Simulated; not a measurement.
**Trial inputs on ZnNi**

The reference input for the program (plane-wave DFT with PAW):

```yaml
crystal:
  lattice:
    - [2.7541809127, 0.0, 0.0]
    - [0.0, 2.7541809127, 0.0]
    - [0.0, 0.0, 3.214]
  atoms:
    - { symbol: Zn, position: [0.5, 0.5, 0.5] }
    - { symbol: Ni, position: [0.0, 0.0, 0.0] }
basis:
  ecutwfc: 420
kpoints:
  mp_grid: { grid: [6, 6, 4] }
hamiltonian:
  xc: pbe
scf:
  occupations: { method: gaussian, width: 0.1 }
output:
  forces: true
  stress: true
  eigenvalues: true
```

Command:

```bash
dft run input.yaml --threads 1 --pin off --max-ram 1331MiB --backend cpu --events-out ev --progress --plain --runs-dir out
```

The run converges in 6 SCF iterations on 30 irreducible k-points: pressure -1.54 GPa, no gap.

These settings were drawn at random to show what each does; none of the numbers is a converged property of the crystal. Each trial's input is given as a difference from the reference's; energies are extrapolated to zero smearing where there is one, and pressure is positive in compression. Charged cells sit in a uniform background, and their pressures hang on that convention.

Trial 1:

```diff
 hamiltonian:
+  hubbard: { sites: [{ species: Zn, l: d, u_eff: 2.6 }], projectors: atomic }
 scf:
-  occupations: { method: gaussian, width: 0.1 }
+  occupations: { method: fixed }
+  max_iter: 2
+  convergence: { accept_max_iter: true }
```

What happens?

It warns that bands overlap at the filling; that the printed bands weren't solved further after the SCF; that the bands looked metallic on the way. The run stops unconverged after 2 SCF iterations (the limit was accepted, so it prints numbers of an unconverged density).

Next try, with these keys changed back:

```diff
 scf:
-  max_iter: 2
-  convergence: { accept_max_iter: true }
+  max_iter: 75
```

It warns that the bands looked metallic on the way. The run stops unconverged after 75 SCF iterations:

```text
Error: did not converge after 75 iterations: dr2 = 3.68e-3 (threshold 1.00e-7), under the density mixer `msr1`, which `scf.mixing.algorithm: auto` chose by the deck's other keys (type `scf.mixing.algorithm: msr1` to keep it); at k-index 27, counted from 0 in this SCF's own list of k-points …
```

Next try, with these keys changed back:

```diff
 scf:
-  occupations: { method: fixed }
+  occupations: { method: gaussian, width: 0.1 }
```

The run converges in 9 SCF iterations on 30 irreducible k-points: pressure -1.18 GPa, no gap. It warns that the count of filled bands differs between k-points. Under a U the state reached may not be the lowest.

Trial 2:

```diff
+total_charge: 30
 hamiltonian:
+  dispersion: rvv10
 scf:
+  n_extra_bands: 5
+  max_iter: 3
+  convergence: { accept_max_iter: true }
 output:
+  populations: true
```

What happens?

The program refuses the input:

```text
Error: inconsistent input (hamiltonian.dispersion, hamiltonian.xc): `dispersion: rvv10` has no transferable b for PBE exchange — Sabatini et al. (2013) fitted b=6.3 to rPW86, and the PBE refits of Peng & Perdew (2017) are task-dependent (b=6.6 S22 / b=10.0 layered). Use `xc: {exchange: rpw86 …
```

Next try, with these keys changed back:

```diff
 hamiltonian:
-  dispersion: rvv10
```

The program refuses the input:

```text
Error: inconsistent input (total_charge): 30 leaves 0.000 electrons of the 30 valence electrons — a charged cell must keep at least one electron
```

Next try, with these keys changed back:

```diff
-total_charge: 30
```

It warns that the printed bands weren't solved further after the SCF. The run stops unconverged after 3 SCF iterations (the limit was accepted, so it prints numbers of an unconverged density).

Next try, with these keys changed back:

```diff
 scf:
-  max_iter: 3
-  convergence: { accept_max_iter: true }
+  max_iter: 79
```

The run converges in 6 SCF iterations on 30 irreducible k-points: the reference's energy to 0.01 meV per atom, pressure -1.54 GPa, no gap.

Trial 3:

```diff
 basis:
-  ecutwfc: 420
+  ecutwfc: "13 Ha"
 hamiltonian:
-  xc: pbe
+  xc: r2scan
 scf:
-  occupations: { method: gaussian, width: 0.1 }
+  occupations: { method: methfessel_paxton, width: "0.02 Ry" }
```

What does the program give?

The run converges in 8 SCF iterations on 30 irreducible k-points: pressure -7.96 GPa, no gap. It warns that the cutoff lies under the recommended one, 500 eV for these potentials.

Trial 4:

```diff
 kpoints:
-  mp_grid: { grid: [6, 6, 4] }
+  mp_grid: { grid: [8, 8, 6] }
 hamiltonian:
+  dispersion: d3bj
 scf:
-  occupations: { method: gaussian, width: 0.1 }
+  occupations: { method: fermi_dirac, width: 0.013 }
```

What does the program give?

The run converges in 6 SCF iterations on 60 irreducible k-points: pressure -7.59 GPa, no gap.

Trial 5 (volume scaled):

```diff
 crystal:
   lattice:
-    - [2.7541809127, 0.0, 0.0]
-    - [0.0, 2.7541809127, 0.0]
-    - [0.0, 0.0, 3.214]
+    - [2.6171074885, 0.0, 0.0]
+    - [0.0, 2.6171074885, 0.0]
+    - [0.0, 0.0, 3.0540417404]
 basis:
-  ecutwfc: 420
+  ecutwfc: "23 Ry"
 hamiltonian:
+  dispersion: none
 scf:
-  occupations: { method: gaussian, width: 0.1 }
+  occupations: { method: tetrahedron }
```

What happens?

The run converges in 8 SCF iterations on 30 irreducible k-points: pressure 31.30 GPa, no gap. It warns that the printed bands weren't solved further after the SCF; that the cutoff lies under the recommended one, 420 eV for these potentials; that forces and stress under tetrahedra may miss the energy's slope.

Trial 6:

```diff
 hamiltonian:
+  dispersion: d4
```

What happens?

The run converges in 6 SCF iterations on 30 irreducible k-points: pressure -6.44 GPa, no gap.

Time and hardware: 10 of the runs behind this (inputs of 2 atoms; 3 unconverged or failed) lasted 1.6 to 8 s of wall time each (median 2.7 s), on one thread (processor not recorded). Among them: PBE single point (3 runs), 1.6 to 2.3 s each; PBE+D4 single point, 2.3 s; PBE+U single point, 2.5 s; PBE+D3(BJ) single point, 2.9 s; r2SCAN single point, 3.5 s. Each time covers all that its run computed. The program was a development build.
